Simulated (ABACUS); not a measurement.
**Ti2O: equation of state with PBE**

Crystal: Ti2O.

```xyz
3
Lattice="2.9194 0.0000 0.0000 -1.4597 2.5283 0.0000 0.0000 0.0000 4.7130" Properties=species:S:1:pos:R:3 pbc="T T T"
Ti    0.0000    1.6855    3.3993
Ti    1.4597    0.8428    1.3137
O     0.0000    0.0000    0.0000
```

| Quantity | Value |
| --- | --- |
| Program | ABACUS 3.10.1 |
| Task | equation of state |
| Functional | PBE |
| Potentials or basis | PseudoDojo NC SR 0.4.1 PBE standard |
| Cutoff | 1361 eV |
| Density cutoff | 5442 eV |
| Basis | DZP LCAO (the cutoffs set its grid) |
| k mesh | 10 × 10 × 6 |
| Occupations | fermi-dirac, width 0.05 eV |
| Spin | no spin polarisation |
| Orbital files | Ti Ti_confined-atom_7au_3s2p2d1f.orb, O O_confined-atom_6au_2s2p1d.orb |
| Radial cutoff of the potentials (pseudo_rcut) | 10 bohr |
| SCF threshold on the density | 1e-07 |
| Max SCF steps | 100 |
| Eigensolver | genelpa |
| Mixing | broyden |
| Mixing share | 0.7 |
| Symmetry key | 1 |

| Property | Result |
| --- | --- |
| Equilibrium volume | 12.32 Å³/atom (rough: see the caveat) |
| Bulk modulus at fixed shape and positions | 182 GPa (rough) |

Energy against volume, from the lowest point:
```csv
volume (Å³/atom),energy (meV/atom)
10.900,113.79
11.132,76.76
11.364,47.89
11.596,26.44
11.828,11.74
12.059,3.12
12.291,0.00
```

All runs of the series together: 64 s on 4 threads of AMD EPYC 7B13 (Zen 3), with other jobs on the host.

Caveat: the atomic orbitals were generated for these runs and aren't a published set; the minimum lies near or beyond the end of the volumes run; the cell was scaled at fixed shape and fractional positions, which overstates the stiffness of a crystal with free parameters, most of all of layers and chains; the basis of atomic orbitals isn't converged, which shifts pressures, moduli and gaps.
